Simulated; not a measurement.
# NiO2: the effect of functional

The system is NiO2.

```
Ni O
1.0
     2.46978   -1.42557    0.00000
     2.46978    1.42557    0.00000
    -1.62847    0.00000    4.58486
Ni O
1 2
Direct
  0.00000 0.00000 0.00000
  0.26200 0.26200 0.76900
  0.73800 0.73800 0.23100
```

The cell isn't the ideal one: volume scaled by 1.04.

Alike in all runs:

```yaml
Program: an electronic-structure code
Task: single point
Potentials_or_basis: all-electron LAPW, scalar-relativistic
Basis_error_allowed: 0.002 eV/atom
k_mesh: 11 × 11 × 6
Occupations: fermi-dirac, width 0.05 eV
Spin: collinear spin, ferromagnetic start
Starting_moments: "[1.0, 0.0, 0.0] μB"
```

```tsv
functional	cutoff	gap on the mesh (eV)	pressure (GPa)	largest force (eV/Å)
LDA	405 eV (chosen from the basis error)	0.58	-28.3	2.75
PBEsol	406 eV (chosen from the basis error)	0.65	-22.3	2.44
r2SCAN	406 eV (chosen from the basis error)	?	?	?
```

Q: What does the run with functional r2SCAN give?

A: gap on the mesh 1.10 eV; pressure -23.4 GPa; largest force 2.55 eV/Å.

Caveats: an odd mesh through Γ misses points on the zone boundary, where band edges often lie; forces of over 1 eV/Å show positions far from the minimum, so gaps and moduli don't describe the material at rest; the starting moments weren't kept.

Wall times with 3 atoms in the input: LDA single point, 55 s; PBEsol single point, 59 s; r2SCAN single point, 1.7 min. They ran on 4 threads of Intel Xeon at 2.7 GHz. This isn't a like-for-like benchmark. The hosts were shared, so the times are rough. The program was a development build.
